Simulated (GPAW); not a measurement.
Runs of GPAW 26.7.0 on CdSe (Cadmoselite). The structure is hexagonal, space group P6_3mc (No. 186). The conventional cell has a = 4.300 Å, b = 4.300 Å, c = 7.020 Å, α = 90.00°, β = 90.00°, γ = 120.00°. Around Cd (site symmetry 3m) lie 4 Se at 2.61 to 2.70 Å. Se (site symmetry 3m) has 4 Cd at 2.61 to 2.70 Å as nearest neighbours. 

```csv
task,level,cell,eigensolver,optimizer,fmax,max steps,convergence,gap on the mesh (eV),pressure (GPa),relaxed volume (Å³/atom),largest force (eV/Å)
relaxation of cell and atoms,BLYP+D3(BJ),relaxed,davidson,LBFGS,0.01 eV/Å,40,-,0.54,0.0,28.54,-
relaxation of cell and atoms,PBEsol+D3,relaxed,-,BFGS,0.02 eV/Å,60,density=1e-05 forces=0.0001,0.62,0.0,(b),-
relaxation of cell and atoms,PBEsol+D3(BJ)+ATM,relaxed,-,BFGS,0.02 eV/Å,60,density=1e-05 forces=0.0001,0.60,0.0,(a),0.02
relaxation of cell and atoms,PBEsol+D3(BJ),relaxed,-,BFGS,0.02 eV/Å,60,density=1e-05 forces=0.0001,0.61,0.0,27.16,0.02
```

Alike in all rows: potentials or basis PAW data sets generated in the run's folder for this functional, pw; no spin polarisation; k mesh 5 × 5 × 3; cutoff (eV) 600; smearing fermi-dirac 0.05 eV.

**Question.** Estimate the missing entries.

**Answer.** (a) 27.27; (b) 27.12.

Caveats: the real-space grid changes only in steps as the cell moves.

A k mesh can miss the band edges, and the runs leave out spin-orbit coupling on Cd, Se.

Time and hardware: 4 timed runs behind this (inputs of 4 atoms) needed 93 s to 4 min of wall time each, on one thread of Intel Xeon 6975P-C (Granite Rapids) or Intel Xeon Platinum 8259CL (Skylake/Cascade Lake). For example: PBEsol+D3 cell relaxation, 93 s; PBEsol+D3(BJ) cell relaxation, 1.8 min; BLYP+D3(BJ) cell relaxation, 4 min. This isn't a like-for-like benchmark. The hosts were shared, so the times are rough.
